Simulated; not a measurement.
# HfS: what symmetry allows forces and stress to be

```
CELL_PARAMETERS angstrom
3.30940 0.00000 -0.03138
-1.65470 2.96512 0.01569
-0.03179 0.00000 3.37855
ATOMIC_POSITIONS crystal
Hf 0.98294 0.96589 0.00000
S 0.68372 0.36744 0.50000
```

Method: DFT PBEsol, scalar-relativistic, plane waves, PAW.

Plane waves to 420 eV, a k mesh through Γ of 12×12×12 on the computed 2-atom cell and Gaussian smearing (0.10 eV); no spin polarisation.

This distorted cell has space group C2, with 2 operations.

Question: Without a calculation: in which directions can each atom feel a force?

Answer: A force must be left unchanged by every operation that keeps its atom in place, so it lies in the space that those operations leave fixed. Atoms that the group maps onto each other feel forces of one size.
| atom | site symmetry | operations at the site | equivalent to atom | allowed force (Cartesian) |
| --- | --- | --- | --- | --- |
| Hf1 | 2 | 2 | 1 | along (0.00, 1.00, 0.00) |
| S2 | 2 | 2 | 2 | along (0.00, 1.00, 0.00) |

That leaves 2 independent force components of 6, tied by 1 condition that the forces sum to zero, so 1 remains. A relaxation in this cell that keeps the symmetry moves the atoms in these directions alone.

Question: And the stress tensor?

Answer: It must be invariant under the point group, which leaves 4 independent components: yz, xy vanish.

Question: Do the computed values obey this?

Answer: Yes. Forces (eV/Å):
```
Hf1  0.000  2.137  0.000
S2   0.000 -2.137  0.000
```

Stress (GPa, compression positive, xx yy zz yz xz xy): -1.14 3.79 5.55 0.00 2.18 0.00. The program imposes the same operations on density, forces and stress, so this confirms the analysis and is no independent test of the calculation.

Spin–orbit coupling is left out, which can shift energies with elements as heavy as these.

Run time: the PBEsol single point behind this (2 atoms in its input) needed 34 s on one thread (processor not recorded). Command: `dft run input.yaml --threads 1 --pin off --max-ram 1331MiB --backend cpu --events-out ev --progress --plain --runs-dir out`. The program was a development build.
